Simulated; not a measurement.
ZrVF₆ under strains and displacements

Level of theory: DFT PBE, scalar-relativistic, plane waves, PAW.

Plane waves to 420 eV, a k mesh through Γ of 6×6×6 on the computed 8-atom cell and Gaussian smearing (0.02 eV); collinear spin from starting moments 0 2.4 0 0 0 0 0 0 μB.

Reference cell:

```
Zr V F
1.0
     0.00000    4.06050    4.06050
     4.06050    0.00000    4.06050
     4.06050    4.06050    0.00000
Zr V F
1 1 6
Direct
  0.00000 0.00000 0.00000
  0.50000 0.50000 0.50000
  0.24575 0.75425 0.24575
  0.24575 0.75425 0.75425
  0.75425 0.24575 0.75425
  0.75425 0.24575 0.24575
  0.24575 0.24575 0.75425
  0.75425 0.75425 0.24575
```

Each variant moves atoms of this cell by the vectors given, if any (Å), and then applies a symmetric strain (tensor components, Cartesian axes). The reference cell isn't relaxed at this level. Energies are per atom at zero smearing, counted from the reference cell. Pressure is positive in compression.

1. strain (xx yy zz yz xz xy, %) 2.92 2.92 2.92 0.00 0.00 0.00; moves: F3 (0.000, -0.289, 0.000); F4 (0.289, 0.000, 0.000); F5 (0.000, 0.289, 0.000); F6 (-0.289, 0.000, 0.000); F7 (0.000, 0.000, -0.289); F8 (0.000, 0.000, 0.289)
2. strain (xx yy zz yz xz xy, %) 0.20 0.20 0.20 -2.00 2.00 2.00; moves: F3 (-0.040, -0.052, 0.022); F4 (0.052, 0.022, 0.040); F5 (0.022, 0.052, -0.040); F6 (-0.052, -0.040, -0.022); F7 (-0.022, 0.040, -0.052); F8 (0.040, -0.022, 0.052)
3. strain (xx yy zz yz xz xy, %) 4.74 3.24 3.24 0.00 0.00 0.00; moves: F3 (-0.019, -0.142, 0.059); F4 (0.450, 0.000, 0.000); F5 (-0.019, 0.142, -0.059); F6 (-0.450, 0.000, 0.000); F7 (0.019, -0.059, -0.142); F8 (0.019, 0.059, 0.142)

The reference cell has pressure 3.68 GPa, largest force 0.688 eV/Å and gap 1.36 eV.

```
result  ΔE (meV/atom) P (GPa) largest force (eV/Å) gap on mesh (eV)
     A           58.8     7.39                  2.25              1.66
     B         1052.6    34.34                 11.76              1.30
     C          981.3    28.47                 20.83              0.80
```

Q: Which variant gave which result?

A: A is 2, B is 1, C is 3.

The cell holds one magnetic atom, so it can only be ferromagnetic; an antiferromagnetic order may lie lower. Some atoms are far too close here, so the PAW spheres overlap strongly and the numbers are rough.

Cost: 4 runs of about 3.4 core-minutes in all, on Arm Neoverse V1 (shared hosts).